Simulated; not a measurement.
## Calculated field gradients at the nuclei for RbTh₃F₁₃

The cell is a refined structure from the COD whose atoms were relaxed with PBE, the cell held.

```cif
data_RbTh3F13
_symmetry_space_group_name_H-M 'Pmc2_1'
_symmetry_Int_Tables_number 26
_cell_length_a 8.1805
_cell_length_b 7.4378
_cell_length_c 8.6594
_cell_angle_alpha 90.000
_cell_angle_beta 90.000
_cell_angle_gamma 90.000
loop_
_atom_site_label
_atom_site_type_symbol
_atom_site_symmetry_multiplicity
_atom_site_Wyckoff_symbol
_atom_site_fract_x
_atom_site_fract_y
_atom_site_fract_z
Rb Rb 2 a 0.0000 0.3954 0.2194
Th3 Th 2 b 0.5000 0.6082 0.4129
Th5 Th 4 c 0.7534 0.8968 0.0782
F9 F 2 a 0.0000 0.0643 0.0647
F11 F 2 b 0.5000 0.8632 0.2354
F13 F 4 c 0.7578 0.6758 0.2696
F17 F 4 c 0.8043 0.9509 0.8160
F21 F 2 b 0.5000 0.8994 0.9540
F23 F 2 a 0.0000 0.7266 0.0446
F25 F 4 c 0.6741 0.1966 0.0493
F29 F 4 c 0.3032 0.3867 0.4556
F33 F 2 b 0.5000 0.5325 0.6775
```

One atom of each set is listed.

All values are calculated (DFT, PBE, plane waves and PAW, scalar-relativistic, 420 eV cutoff, Γ-centred 3×3×3 k-points, Fermi–Dirac smearing 0.02 eV), not measured.

C_Q = eQV_zz/h, which is 24.18 MHz for Q = 1 b and V_zz = 10²¹ V/m²; η = (V_xx − V_yy)/V_zz.

Rb-85: I = 5/2, Q = 276.0 mb. Nuclear quadrupole moments: year-2017 set (Pyykkö).

| site | atoms | first shell | V_zz (10²¹ V/m²) | η | C_Q (MHz) |
| --- | --- | --- | --- | --- | --- |
| Rb | 2 | 11 F at 2.80–3.39 Å; also 2 F at 3.74 Å | -3.91 | 0.45 | -26.1 |
| Th3 | 2 | 9 F at 2.29–2.50 Å | -18.19 | 0.36 | – |
| Th5 | 4 | 9 F at 2.33–2.49 Å | -13.13 | 0.98 | – |
| F9 | 2 | 2 Th at 2.37 Å, 1 Rb at 2.80 Å | 3.80 | 0.96 | – |
| F11 | 2 | 3 Th at 2.44–2.49 Å | -3.40 | 0.19 | – |
| F13 | 4 | 2 Th at 2.33–2.50 Å, angle 119°; also 1 Rb at 2.91 Å | 4.03 | 0.88 | – |
| F17 | 4 | 2 Th at 2.34–2.39 Å, angle 152°; also 1 Rb at 3.15 Å | 5.61 | 0.24 | – |
| F21 | 2 | 2 Th at 2.34 Å, angle 125° | 5.07 | 0.23 | – |
| F23 | 2 | 2 Th at 2.40 Å, angle 114°; also 2 Rb at 2.89–2.96 Å | 2.72 | 0.57 | – |
| F25 | 4 | 2 Th at 2.34–2.35 Å, angle 144° | 5.00 | 0.46 | – |
| F29 | 4 | 2 Th at 2.33–2.41 Å, angle 145°; also 1 Rb at 3.22 Å | 5.16 | 0.30 | – |
| F33 | 2 | 2 Th at 2.29–2.36 Å, angle 167° | 5.96 | 0.20 | – |

At F17, F21, F23, F25 and F29 V_zz runs parallel to the line that joins its two neighbours (within 5°) in each case. At F11 V_zz stands upright on the plane through its three neighbours (within 8°). At F33 V_zz points along the line of its two bonds (within 3°).

Th, F have no stable isotope with a ground-state quadrupole moment in the table, so no C_Q is given.

Spin–orbit coupling is left out, which shifts gradients on Th by tens of per cent. Where η is near 1 the sign of V_zz means little.

Run time: a run of the calculation behind this (34 atoms in its input) took 8.7 min of wall time on one thread of Arm Neoverse V1. Launch command: `dft run input.yaml --threads 1 --pin off --max-ram 3072MiB --backend cpu --events-out ev --progress --plain --runs-dir out`. The host was shared, so the time is rough. The program was a development build.
